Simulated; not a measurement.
The system is MnO.

```xyz
4
Lattice="3.3717 0.0000 0.0000 -1.6859 2.9200 0.0000 0.0000 0.0000 5.3855" Properties=species:S:1:pos:R:3 pbc="T T T"
Mn    1.6859    0.9733    2.7518
Mn    0.0000    1.9467    0.0590
O     1.6859    0.9733    4.7148
O     0.0000    1.9467    2.0221
```

Measurements of this composition are mostly on another form, of space group No. 225.

Base run:

* Program: an electronic-structure code
* Functional: PBEsol
* Potentials or basis: built-in PAW
* Cutoff: 420 eV (not typed: the program's choice for these potentials)
* k mesh: 9 × 9 × 5
* Occupations: fermi-dirac, width 0.05 eV
* Spin: collinear spin, antiferromagnetic start
* Starting moments: [4.0, -4.0, 0.0, 0.0] μB

Its results: band gap on the k mesh none (metal or under the smearing width); pressure -5.9 GPa; largest force 0.027 eV/Å.

**Question.** After a change of settings the same cell gave: band gap on the k mesh none (metal or under the smearing width); pressure -35.1 GPa; largest force 0.235 eV/Å. Which change was it?
A. spin from collinear spin, antiferromagnetic start to no spin polarisation
B. spin from collinear spin, antiferromagnetic start to collinear spin, ferrimagnetic start; moments at the start from [4.0, -4.0, 0.0, 0.0] to [4.0, -2.0, 0.0, 0.0]
C. spin from collinear spin, antiferromagnetic start to collinear spin, random start; moments at the start from [4.0, -4.0, 0.0, 0.0] to [-4.2, 3.61, 0.0, 0.0]

**Answer.** A.

Caveats: semilocal functionals often make such compounds metallic where correlation or magnetic order opens a gap, which also shifts bond lengths; the PAW data sets come from PBE, with cores solved anew for the run's functional, which leaves a small shift of forces and pressure; the pressure on the cell as given is tens of GPa (some runs).

Time and hardware: 4 timed runs behind this (PBEsol single point; inputs of 4 atoms) took 0.73 to 3.4 s of wall time each, on 2 threads of AMD EPYC 9R45 (Zen 5). Launch command: `dft run input.yaml --threads 2 --pin off --max-ram 5632MiB --backend cpu --events-out ev --progress --plain --runs-dir out`. The hosts were shared with other jobs. The program was a development build.
